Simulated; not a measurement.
BaZnSO, a database entry at a rescaled volume

```
Ba Zn S O
1.0
     3.95311    0.00000    0.00000
     1.97655   -6.41279    0.00000
     0.00000    0.00000   -6.10392
Ba Zn S O
2 2 2 2
Direct
  0.39205 0.21590 0.75000
  0.60795 0.78410 0.25000
  0.09778 0.80444 0.75000
  0.90222 0.19556 0.25000
  0.69394 0.61212 0.75000
  0.30606 0.38788 0.25000
  0.00000 0.00000 0.00000
  0.00000 0.00000 0.50000
```

Single point with PBE, no spin polarisation. Cutoff 420 eV, PAW datasets, 7×7×4 Γ-centred k mesh, fermi-dirac filling (width 0.0422 eV).

Question: Which element gives electrons and which takes them?

Answer: Bader charges in e: Ba +1.47, Zn +0.99, S -1.13, O -1.33. In the mean Ba gives up most and O takes most.

Question: Which atom feels the largest force, and which way?

Answer: The largest is on Zn4 (and as large on other atoms): 0.21 eV/Å, components (0.00, -0.21, 0.00). It makes 129° with the line to a nearest neighbour, O7 at 1.98 Å.

Question: Describe some of the short contacts.

Answer: Zn–O at 1.98 Å: least valence density 0.58 e/Å³ and ELF 0.19 there. Zn–S at 2.33 Å: least valence density 0.47 e/Å³ and ELF 0.31 there. Ba–O at 2.86 Å: least valence density 0.17 e/Å³ and ELF 0.10 there, a closed-shell (ionic or weak) contact. These are pseudo-fields; inside the PAW spheres they differ from the all-electron ones.

Question: Is it stable against the elements?

Answer: -1.80 eV an atom against the elements' usual phases (free molecules for gases, crystals otherwise, with no correction for O₂ or N₂), so it is bound against them; other compounds may still compete. Relaxing would lower it.

Question: What is the band gap?

Answer: The gap is 2.30 eV, indirect (the least direct gap found is 2.40 eV).

Question: Is the cell too large or too small?

Answer: The pressure is 2.2 GPa (compression positive), so with the atoms held at these fractions the cell would first expand.

Origin: a database entry at a rescaled volume.

The run behind this (8 atoms in its input) took 90 s of wall time on one thread (processor not recorded). The program was a development build.
